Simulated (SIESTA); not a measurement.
Runs of SIESTA 5.4.2 on ZrO2. Symmetry: Fm-3m, No. 225, cubic system. Conventional cell: a = 5.090 Å, b = 5.090 Å, c = 5.090 Å, α = 90.00°, β = 90.00°, γ = 90.00°. Zr (site symmetry m-3m) is surrounded by 8 O at 2.20 Å. O (site symmetry -43m) has 4 Zr at 2.20 Å as nearest neighbours. Measurements of this composition are mostly on another form, of space group No. 14.

```csv
task,potentials or basis,spin,cell,k mesh,gap on the mesh (eV),pressure (GPa)
band structure,"PseudoDojo 0.4 standard (PBE files, fully relativistic), TZP (energy shift 0.002 Ry)","non-collinear, zero start, SOC",as given,7 × 7 × 7,(b),7.0
single point,"PseudoDojo 0.4 standard (PBE files), DZP (energy shift 0.002 Ry)",off,as given,9 × 9 × 9,(a),9.3
band structure,"SG15 1.2 (PBE files) or PseudoDojo by element, DZP (energy shift 0.002 Ry)",off,as given,9 × 9 × 9,3.13,9.7
single point,"PseudoDojo 0.4 standard (PBE files), DZP (energy shift 0.002 Ry)",off,"atoms moved at random, drawn with an rms of 0.05 Å",9 × 9 × 9,3.24,10.4
```

Alike in all rows: level PBE; smearing fermi-dirac 0.05 eV; grid cutoff 800 Ry; energy shift 0.002 Ry.

**Question.** Fill in the values left out.

**Answer.** (a) 3.15; (b) 3.23.

Caveats: semicore shells carry a single zeta, which can move pressures by several GPa and volumes by a few percent; the basis of atomic orbitals isn't converged, which shifts pressures, moduli and gaps; an odd mesh through Γ misses points on the zone boundary, where band edges often lie (some runs); the mesh misses the band edges, which the band path finds closer together (some runs).

A k mesh can miss the band edges, and rows without SOC leave out spin-orbit coupling on Zr.

Wall-clock times with 3 atoms in the input: PBE band structure, 46 s; PBE single point (2 runs), 60 to 63 s each; PBE band structure with spin-orbit coupling, 4.2 min. They ran on one thread of Arm Neoverse V2. Each time covers all that its run computed. The hosts were shared with other jobs, which can slow a run.
